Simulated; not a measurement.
# Sb (Pm-3m): further runs

Runs on Sb. Level: PBE0. Tasks: single point, equation of state.

All numbers are computed with an electronic-structure code; they aren't measurements. Logs are shortened: lines on timing, memory, paths and dates and some standing lists are left out, and cuts for length are marked.

### Step 1. Starting point

Symmetry: Pm-3m, No. 221, cubic system. The conventional cell has a = 3.160 Å, b = 3.160 Å, c = 3.160 Å, α = 90.00°, β = 90.00°, γ = 90.00°. Sb (site symmetry m-3m) has 6 Sb at 3.16 Å as nearest neighbours.

This isn't the form of Sb at room conditions, which is rhombohedral.

### Step 2. Single point, PBE0, 29.66 Å³/atom (volume scaled by 0.94)

Input file input:

```
crystal:
  lattice:
    - [3.0954921035, 0.0, 0.0]
    - [0.0, 3.0954921035, 0.0]
    - [0.0, 0.0, 3.0954921035]
  atoms:
    - { symbol: Sb, position: [0.0, 0.0, 0.0] }
hamiltonian:
  xc: pbe0
  pseudopotentials: { kind: paw }
kpoints:
  mp_grid: { grid: [6, 6, 6] }
scf:
  occupations: { method: fermi_dirac, width: 0.05 }
output:
  forces: true
  stress: true
  eigenvalues: true
  write_density: true
  write_potential: true
  elf: true
  volumetric_format: npy
```

Potentials or basis: built-in PAW.

What it wrote:

```text
Warning: output.stress: scf.convergence.dr2_threshold = 1e-7 eV (the SCF's general default) is looser than the 1e-10 eV advised for a printed stress (1e-10 eV for each atom of the cell: 1). What an SCF threshold leaves in a stress goes as its square root, and in the free energy as the threshold itself, and one threshold admits the most on a small cell: of the crystals measured, under no hybrid functional and no lock of the moments, on runs that ended without the residual-converged pass, on stresses that held no estimate of that error, the worst erred by over 100 MPa in a component at 1e-7 eV an atom and by under 5 at 1e-10. Set scf.convergence.dr2_threshold to 1e-10 eV or tighter. The threshold is an SCF's pass mark: one that does not reach it within its budget of iterations ends unconverged, or closes short of it on a stop that the run arms, and scf.convergence.dr2_threshold's page says what that costs each kind of run
Warning: output.stress: scf.exx.energy_threshold = 1e-6 eV is looser than the 1e-8 eV advised for a stress under a hybrid functional (1e-8 eV for each atom of the cell: 1). Every SCF of the exchange loop can meet its threshold on dr2 while the loop round them stops early: no threshold on dr2 bounds what that leaves in the stress. Set scf.exx.energy_threshold to 1e-8 eV or tighter. The threshold is the loop's pass mark: a loop that does not reach it within its budget of cycles ends unconverged, and scf.exx.energy_threshold's page has the law
GPUs: using 1 of 1 available (devices: 1).
Engine: dft, x86_64-unknown-linux-gnu
Pseudopotentials: kind: paw
Pseudopotential: Sb, paw, valence charge 15, recommended cutoff 420 eV (normal), Sb.paw
Functional definition: PBE0
  parameter a = 0.25
  parameter kappa = 0.804
  parameter beta = 0.06672455060314922
  exchange = (1 - a)*pbe_x(kappa = kappa, mu = beta*pi^2/3) + a*exact_x
  correlation = pbe_c(beta = beta)
device memory: the entry about to start is reckoned to put 0.4 GiB on a device that reports 53.4 GiB free (of which the cap on the GPU budget leaves the run 18.0 GiB)
GPU FFT provider: cuFFT
GPU libraries: cuBLAS 13.8.2, cuFFT 12.4.0, cuSOLVER 12.3.4
Crystal: 1 atoms, lattice volume = 29.661 Å³
Basis set: ecut = 420 eV, 587 PW (Γ), exchange–correlation on 48×48×48 points (8 copies of the dense FFT grid, shifted against one another)
Bands: 12, of which v1, the nominal top of the filled ones, is band 8 counted from 1 (7 counted from 0)
Symmetry: 48 space group operations
Space group: Pm-3m (ITA 221), of the structure as read, at distance tolerance 3.1e-5 Å
k-points: 20 of 216
Non-local potential: Sb, projectors of the file, l = 0: 2, l = 1: 2, l = 2: 2, l = 3: 2
PAW form: soft (Blöchl's): semilocal exchange-correlation on the pseudo side does not see the compensation charge
PAW frozen core: Sb, regenerated for the run's functional, and the local potential with it (the file was generated under x = pbe(κ = 0.804, μ = 0.2195149727645171), c = pbe(β = 0.06672455060314922))
PAW one-centre angular grid: Sb, 590 points (default); XC on 64 Gauss nodes
Initial density: superposition of atomic densities (neutral atoms: chi_scale 0, normalization atom), corrected by the library's trained network
Initial wavefunctions: pseudopotential atomic-orbital guess
GPU buffer pool allocated for 13824 grid points (all kernels)
GPU transforms: local potential and band sums: pruned to the plane-wave sphere, on 24×24×24
Functional: x = pbe(κ = 0.804, μ = 0.2195149727645171), c = pbe(β = 0.06672455060314922), warm-up for x = 0.75 pbe(κ = 0.804, μ = 0.2195149727645171) + 0.25 exact, c = pbe(β = 0.06672455060314922)
SCF iter   1: F=—  HF=-6484.465752 eV  |F-HF|=—  |Δ(HF+E_count)|=         —  Δρ=5.49e-4  dr2=1.07e-4  ethr=1.77e-3  ⟨swp⟩=11.2  Hψ=1199  notcnv=0
preconditioner: auto → none  [metal: Δε(μ)=0.028 eV  Ē_g=12.278 eV  σ=0.050 eV  W_gap=0.14  n_scr=6 (ndim 8)  ℏωp=15.2 eV  f_vac=0.002  D(μ)=1.11/eV (n_scr^D=6)  sad-step TF]
SCF iter   2: F=—  HF=-6484.465955 eV  |F-HF|=—  |Δ(HF+E_count)|=   2.02e-4  Δρ=3.74e-4  dr2=5.81e-5  ethr=7.16e-7  ⟨swp⟩=4.5  Hψ=764  notcnv=0  defer=3
iter 3 solved again at ethr=2.58e-8 eV; its pass at ethr=3.87e-7 eV (dr2=3.86e-6 eV) is discarded
SCF iter   3: F=—  HF=-6484.465994 eV  |F-HF|=—  |Δ(HF+E_count)|=   3.95e-5  Δρ=8.31e-5  dr2=3.87e-6  ethr=2.58e-8  ⟨swp⟩=2.4  Hψ=851  notcnv=0  defer=1
SCF iter   4: F=—  HF=-6484.465996 eV  |F-HF|=—  |Δ(HF+E_count)|=   1.56e-6  Δρ=1.61e-5  dr2=3.19e-8  ethr=2.58e-8  ⟨swp⟩=3.1  Hψ=455  notcnv=0  defer=1
SCF iter   5: F=—  HF=-6484.465996 eV  |F-HF|=—  |Δ(HF+E_count)|=   1.45e-7  Δρ=3.51e-6  dr2=1.55e-9  ethr=2.12e-10  ⟨swp⟩=4.0  Hψ=648  notcnv=0
SCF iter   6: F=-6484.465996 eV  HF=-6484.465996 eV  |F-HF|=8.82e-11  |Δ(HF+E_count)|=   1.10e-9  Δρ=5.20e-7  dr2=6.68e-11  ethr=1.04e-11  ⟨swp⟩=3.0  Hψ=442  notcnv=0
SCF 1 converged in 6 iterations: F = -6484.465996 eV  dr2 = 6.68e-11
device memory: the entry about to start is reckoned to put 1.0 GiB on a device that reports 53.4 GiB free (of which the cap on the GPU budget leaves the run 18.0 GiB)
GPU FFT provider: cuFFT
GPU libraries: cuBLAS 13.8.2, cuFFT 12.4.0, cuSOLVER 12.3.4
[... 35 lines left out ...]
Frozen-core exchange: fock
SCF iter   1: F=—  HF=-6487.843218 eV  |F-HF|=—  |Δ(HF+E_count)|=         —  Δρ=2.80e-4  dr2=1.12e-4  ethr=1.52e-4  ⟨swp⟩=2.0  Hψ=480  notcnv=0
preconditioner: auto → none  [insulator: Δε(μ)=0.410 eV  Ē_g=14.243 eV  σ=0.050 eV  W_gap=0.97  n_scr=6 (ndim 8)  ℏωp=15.2 eV  f_vac=0.001  D(μ)=0.07/eV (n_scr^D=0)]
SCF iter   2: F=-6487.843772 eV  HF=-6487.843772 eV  |F-HF|=3.77e-7  |Δ(HF+E_count)|=   5.54e-4  Δρ=6.02e-5  dr2=1.44e-6  ethr=1.07e-7  ⟨swp⟩=3.0  Hψ=435  notcnv=0
SCF 4 stopped early in 2 iterations: F = -6487.843772 eV  dr2 = 1.44e-6
hybrid outer 3: dexx = +6.156e-4 eV, tail = 2.35e-2 eV, Δε = 1.48e-1 eV (about 8.62e-3 eV left of the loop's levels)
GPU FFT provider: cuFFT
GPU libraries: cuBLAS 13.8.2, cuFFT 12.4.0, cuSOLVER 12.3.4
GPU buffer pool allocated for 13824 grid points (all kernels)
GPU transforms: local potential and band sums: pruned to the plane-wave sphere, on 24×24×24
Exchange kernel: α = 0.2500, full range, Wigner–Seitz truncation, v(0) = 11822.3762 eV·Å³, q-mesh 6×6×6, nearest image of the exchange supercell L = 18.57 Å, pair-density grid 15×15×15, without the augmentation charges, whose exchange is taken in its separable form by FFT convolution over the k-point mesh (sized by the pseudopotential files, 24×24×24 at the most), smooth part of the exact exchange by density-matrix convolution in up to 2.04 GiB of GPU memory as planned if the GPU has room (build and FFT work areas not counted)
Frozen-core exchange: fock
SCF iter   1: F=—  HF=-6487.843728 eV  |F-HF|=—  |Δ(HF+E_count)|=         —  Δρ=2.62e-5  dr2=2.53e-6  ethr=1.09e-7  ⟨swp⟩=4.0  Hψ=590  notcnv=0
preconditioner: auto → none  [insulator: Δε(μ)=0.513 eV  Ē_g=14.245 eV  σ=0.050 eV  W_gap=0.99  n_scr=6 (ndim 8)  ℏωp=15.2 eV  f_vac=0.001  D(μ)=0.03/eV (n_scr^D=0)]
SCF iter   2: F=—  HF=-6487.843728 eV  |F-HF|=—  |Δ(HF+E_count)|=   6.91e-8  Δρ=1.35e-5  dr2=2.30e-6  ethr=1.98e-9  ⟨swp⟩=2.9  Hψ=428  notcnv=0
SCF iter   3: F=—  HF=-6487.843779 eV  |F-HF|=—  |Δ(HF+E_count)|=   5.15e-5  Δρ=1.74e-5  dr2=1.63e-7  ethr=3.08e-10  ⟨swp⟩=4.1  Hψ=585  notcnv=0
SCF iter   4: F=—  HF=-6487.843779 eV  |F-HF|=—  |Δ(HF+E_count)|=   5.69e-8  Δρ=1.49e-6  dr2=1.78e-8  ethr=3.08e-10  ⟨swp⟩=3.0  Hψ=445  notcnv=0
SCF iter   5: F=-6487.843779 eV  HF=-6487.843779 eV  |F-HF|=1.58e-9  |Δ(HF+E_count)|=   1.21e-7  Δρ=2.74e-6  dr2=3.82e-9  ethr=2.50e-12  ⟨swp⟩=4.7  Hψ=793  notcnv=0  defer=1
SCF 5 converged in 5 iterations: F = -6487.843779 eV  dr2 = 3.82e-9
  Residual-converged pass: ⟨swp⟩=2.0  Hψ=316  notcnv=0  max |occ|·‖R‖ = 2.2e-6 eV (tolerance 2.4e-6 eV)  dr2=3.82e-9  dr2_onsite=8.91e-11  max |Δocc| = 4.0e-15
hybrid outer 4: dexx = +9.557e-8 eV, tail = 5.13e-7 eV, Δε = 5.52e-3 eV (about 7.91e-4 eV left of the loop's levels)
GPU FFT provider: cuFFT
GPU libraries: cuBLAS 13.8.2, cuFFT 12.4.0, cuSOLVER 12.3.4
GPU buffer pool allocated for 13824 grid points (all kernels)
GPU transforms: local potential and band sums: pruned to the plane-wave sphere, on 24×24×24
Exchange kernel: α = 0.2500, full range, Wigner–Seitz truncation, v(0) = 11822.3762 eV·Å³, q-mesh 6×6×6, nearest image of the exchange supercell L = 18.57 Å, pair-density grid 15×15×15, without the augmentation charges, whose exchange is taken in its separable form by FFT convolution over the k-point mesh (sized by the pseudopotential files, 24×24×24 at the most), smooth part of the exact exchange by density-matrix convolution in up to 2.04 GiB of GPU memory as planned if the GPU has room (build and FFT work areas not counted)
Frozen-core exchange: fock
SCF iter   1: F=—  HF=-6487.843779 eV  |F-HF|=—  |Δ(HF+E_count)|=         —  Δρ=3.10e-6  dr2=4.49e-9  ethr=8.89e-10  ⟨swp⟩=4.0  Hψ=536  notcnv=0
preconditioner: auto → none  [insulator: Δε(μ)=0.514 eV  Ē_g=14.245 eV  σ=0.050 eV  W_gap=0.99  n_scr=6 (ndim 8)  ℏωp=15.2 eV  f_vac=0.001  D(μ)=0.03/eV (n_scr^D=0)]
SCF iter   2: F=-6487.843779 eV  HF=-6487.843779 eV  |F-HF|=0.00e0  |Δ(HF+E_count)|=   1.67e-9  Δρ=1.77e-7  dr2=7.70e-12  ethr=2.99e-11  ⟨swp⟩=2.8  Hψ=417  notcnv=0
SCF 6 converged in 2 iterations: F = -6487.843779 eV  dr2 = 7.70e-12
  Residual-converged pass: ⟨swp⟩=2.9  Hψ=426  notcnv=0  max |occ|·‖R‖ = 2.4e-6 eV (tolerance 2.4e-6 eV)  dr2=8.10e-12  dr2_onsite=5.16e-12  max |Δocc| = 6.2e-14
hybrid outer 5: dexx = +1.616e-11 eV, tail = 2.49e-11 eV, Δε = 1.23e-4 eV (about 6.16e-5 eV left of the loop's levels), ΔF = 8.06e-28 eV/Å (tail inf)
hybrid SCF converged: 5 outer / 18 inner (+6 warm-up), last move |dexx| = 1.62e-11 eV, tail = 2.49e-11 eV
Stability not checked: this state was not tested for a lower state beside it, because the functional holds exact exchange (a hybrid, or Hartree-Fock), whose exchange loop this test does not read (fock_operator; see scf.lower_state_search)
Free energy (F): -6487.843779 eV
Frozen-core exchange: fock
Harris-Foulkes:  -6487.843779 eV  (|F-HF|=0.00e0)
Internal energy: -6487.843380 eV  (E = F + TS)
E sigma→0 (E₀):  -6487.843580 eV
Entropy (-TS):   -0.000399 eV (-0.399 meV/atom)
Fermi energy:    10.295025 eV
--- Per-component energies (eV) ---
  E_band       = -202.414057
  E_kinetic    = 205.983182
  E_local      = -1563.745824  (includes V_loc(G=0)·N_el)
  E_nonlocal   = 361.890596
  E_hartree    = 710.550327
  E_xc         = -106.541367
  E_vxc        = -74.396047  (∫ρ·V_xc dr)
  E_exx        = -46.575081  (= α·E_x^exact, valence–valence)
  E_paw        = -4564.605300  (= ΣΔE_a)
  E_vpaw       = -460.096398  (= ΣTr[D̂ρ^β])
  E_aug_tail   = -0.000001  (compensation charges beyond the density's cutoff)
  E_ewald      = -1484.839438
  E_core_change = 0.039526  (= ΣΔE_core)
  E_smearing   = -0.000399  (= −TS)
  E_closure    = -0.000000  (closes the sum)
  Σ components = -6487.843779   (vs F -6487.843779, Δ=-9.09e-13)
--- Forces (eV/Å), atoms counted from 1 ---
  atom   1  Sb    -0.00000000     0.00000000     0.00000000
  max |Σ_I F_I| component: 1.35e-28 eV/Å
--- Stress (GPa, compression-positive) ---
       -2.021933      -0.000000       0.000000
       -0.000000      -2.021933       0.000000
        0.000000       0.000000      -2.021933
  P = ⅓ Tr σ = -2.0219 GPa (-20.219 kbar)
--- Band table (eV; the first three rows and the last of 20) ---
  k-point 0: bands = ["-22.2532", "-22.2532", "-22.0541", "-22.0541", "-22.0541", "-4.3895", "14.0396", "14.0396", "14.0396", "17.9122", "17.9122", "19.2409"]
  k-point 1: bands = ["-22.2512", "-22.2112", "-22.0670", "-22.0670", "-22.0531", "-3.9380", "9.7948", "14.5147", "14.5147", "18.3134", "19.1344", "22.7027"]
  k-point 2: bands = ["-22.2472", "-22.1269", "-22.0924", "-22.0924", "-22.0511", "-2.6865", "5.3177", "15.6321", "15.6321", "19.4058", "20.2786", "24.4225"]
  k-point 19: bands = ["-22.1598", "-22.1598", "-22.1598", "-21.9834", "-21.9834", "4.9522", "7.7097", "7.7097", "7.7097", "15.6004", "15.6004", "15.6004"]
```

Run time: 23 s. Hardware: 1 × NVIDIA H100 80GB HBM3 with 2 threads of AMD EPYC 7R13 (Zen 3), shared host; peak memory 1.7 GiB.

Results:

```
Free energy            : -6487.8438 eV
Pressure               : -2.0 GPa
Band gap on the k mesh : none (metal or under the smearing width)
```

Caveat: the PAW data sets come from PBE, with cores solved anew for the run's functional, which leaves a small shift of forces and pressure; the thresholds are loose for stress.

### Step 3. Single point, PBE0, 30.29 Å³/atom (volume scaled by 0.96)

Input file input:

```
crystal:
  lattice:
    - [3.117292062, 0.0, 0.0]
    - [0.0, 3.117292062, 0.0]
    - [0.0, 0.0, 3.117292062]
  atoms:
    - { symbol: Sb, position: [0.0, 0.0, 0.0] }
hamiltonian:
  xc: pbe0
  pseudopotentials: { kind: paw }
kpoints:
  mp_grid: { grid: [6, 6, 6] }
scf:
  occupations: { method: fermi_dirac, width: 0.05 }
output:
  forces: true
  stress: true
  eigenvalues: true
```

Potentials or basis: built-in PAW.

Run time: 27 s. Hardware: 1 × NVIDIA H100 80GB HBM3 with 2 threads of AMD EPYC 7R13 (Zen 3), shared host; peak memory 1.7 GiB.

Results (log left out):

```
Free energy            : -6487.8399 eV
Pressure               : -0.9 GPa
Band gap on the k mesh : none (metal or under the smearing width)
```

Caveat: the PAW data sets come from PBE, with cores solved anew for the run's functional, which leaves a small shift of forces and pressure; the thresholds are loose for stress.

### Step 4. Single point, PBE0, 30.92 Å³/atom (volume scaled by 0.98)

input: that of step 3 with these lines changed.

```diff
@@ -2,5 +2,5 @@
   lattice:
-    - [3.117292062, 0.0, 0.0]
-    - [0.0, 3.117292062, 0.0]
-    - [0.0, 0.0, 3.117292062]
+    - [3.1387913073, 0.0, 0.0]
+    - [0.0, 3.1387913073, 0.0]
+    - [0.0, 0.0, 3.1387913073]
   atoms:
```

It took 20 s on 1 × NVIDIA H100 80GB HBM3 with 2 threads of AMD EPYC 7R13 (Zen 3), shared host; peak memory 1.7 GiB.

It converged, with:

| Quantity | Value |
| --- | --- |
| Free energy | -6487.8338 eV |
| Pressure | -2.1 GPa |
| Band gap on the k mesh | none (metal or under the smearing width) |

Caveat: the PAW data sets come from PBE, with cores solved anew for the run's functional, which leaves a small shift of forces and pressure; the thresholds are loose for stress.

### Step 5. Single point, PBE0, 31.55 Å³/atom

input: that of step 4 with these lines changed.

```diff
@@ -2,5 +2,5 @@
   lattice:
-    - [3.1387913073, 0.0, 0.0]
-    - [0.0, 3.1387913073, 0.0]
-    - [0.0, 0.0, 3.1387913073]
+    - [3.16, 0.0, 0.0]
+    - [0.0, 3.16, 0.0]
+    - [0.0, 0.0, 3.16]
   atoms:
```

Wall time 28 s (1 × NVIDIA H100 80GB HBM3 with 2 threads of AMD EPYC 7R13 (Zen 3), shared host); peak memory 1.8 GiB.

It converged, with:

```
Free energy            : -6487.8233 eV
Pressure               : -3.2 GPa
Band gap on the k mesh : none (metal or under the smearing width)
```

Caveat: the PAW data sets come from PBE, with cores solved anew for the run's functional, which leaves a small shift of forces and pressure; the thresholds are loose for stress.

### Step 6. Single point, PBE0, 32.19 Å³/atom (volume scaled by 1.02)

input: that of step 5 with these lines changed.

```diff
@@ -2,5 +2,5 @@
   lattice:
-    - [3.16, 0.0, 0.0]
-    - [0.0, 3.16, 0.0]
-    - [0.0, 0.0, 3.16]
+    - [3.1809277622, 0.0, 0.0]
+    - [0.0, 3.1809277622, 0.0]
+    - [0.0, 0.0, 3.1809277622]
   atoms:
```

Potentials or basis: built-in PAW.

It took 33 s on 1 × NVIDIA H100 80GB HBM3 with 2 threads of AMD EPYC 7R13 (Zen 3), shared host; peak memory 1.8 GiB.

The run converged. Its results:

| Item | Value |
| --- | --- |
| Free energy | -6487.8088 eV |
| Pressure | -4.1 GPa |
| Band gap on the k mesh | none (metal or under the smearing width) |

Caveat: the PAW data sets come from PBE, with cores solved anew for the run's functional, which leaves a small shift of forces and pressure; the thresholds are loose for stress.

### Step 7. Single point, PBE0, 32.82 Å³/atom (volume scaled by 1.04)

input: that of step 6 with these lines changed.

```diff
@@ -2,5 +2,5 @@
   lattice:
-    - [3.1809277622, 0.0, 0.0]
-    - [0.0, 3.1809277622, 0.0]
-    - [0.0, 0.0, 3.1809277622]
+    - [3.2015837161, 0.0, 0.0]
+    - [0.0, 3.2015837161, 0.0]
+    - [0.0, 0.0, 3.2015837161]
   atoms:
```

Run time: 25 s. Hardware: 1 × NVIDIA H100 80GB HBM3 with 2 threads of AMD EPYC 7R13 (Zen 3), shared host; peak memory 1.8 GiB.

It converged, with:

```
Free energy            : -6487.7908 eV
Pressure               : -5.0 GPa
Band gap on the k mesh : none (metal or under the smearing width)
```

Caveat: the PAW data sets come from PBE, with cores solved anew for the run's functional, which leaves a small shift of forces and pressure; the thresholds are loose for stress.

### Step 8. Single point, PBE0, 33.45 Å³/atom (volume scaled by 1.06)

input: that of step 7 with these lines changed.

```diff
@@ -2,5 +2,5 @@
   lattice:
-    - [3.2015837161, 0.0, 0.0]
-    - [0.0, 3.2015837161, 0.0]
-    - [0.0, 0.0, 3.2015837161]
+    - [3.2219765189, 0.0, 0.0]
+    - [0.0, 3.2219765189, 0.0]
+    - [0.0, 0.0, 3.2219765189]
   atoms:
@@ -18 +18,5 @@
   eigenvalues: true
+  write_density: true
+  write_potential: true
+  elf: true
+  volumetric_format: npy
```

It took 42 s on 1 × NVIDIA H100 80GB HBM3 with 2 threads of AMD EPYC 7R13 (Zen 3), shared host; peak memory 1.8 GiB.

The run converged. Its results:

```yaml
Free_energy: -6487.7707 eV
Pressure: -5.1 GPa
Band_gap_on_the_k_mesh: none (metal or under the smearing width)
```

Caveat: the PAW data sets come from PBE, with cores solved anew for the run's functional, which leaves a small shift of forces and pressure; the thresholds are loose for stress.

### Step 9. Equation of state, PBE0

Potentials or basis: built-in PAW.

No new run: the results of the series are fitted here.

What came out:

```
Equilibrium volume : 29.48 Å³/atom (rough: see the caveat)
Bulk modulus       : 47 GPa (rough)
```

Energy against volume, from the lowest point:
| volume (Å³/atom) | energy (meV/atom) |
| --- | --- |
| 29.661 | 0.00 |
| 30.292 | 3.92 |
| 30.923 | 9.96 |
| 31.554 | 20.51 |
| 32.186 | 35.00 |
| 32.817 | 52.99 |
| 33.448 | 73.05 |

Caveat: the fit is doubtful: noisy points or a state that changes with volume; the minimum lies near or beyond the end of the volumes run; the PAW data sets were made with another functional, which shifts forces and pressure a little. Spin-orbit coupling is left out, which matters for the levels of Sb.
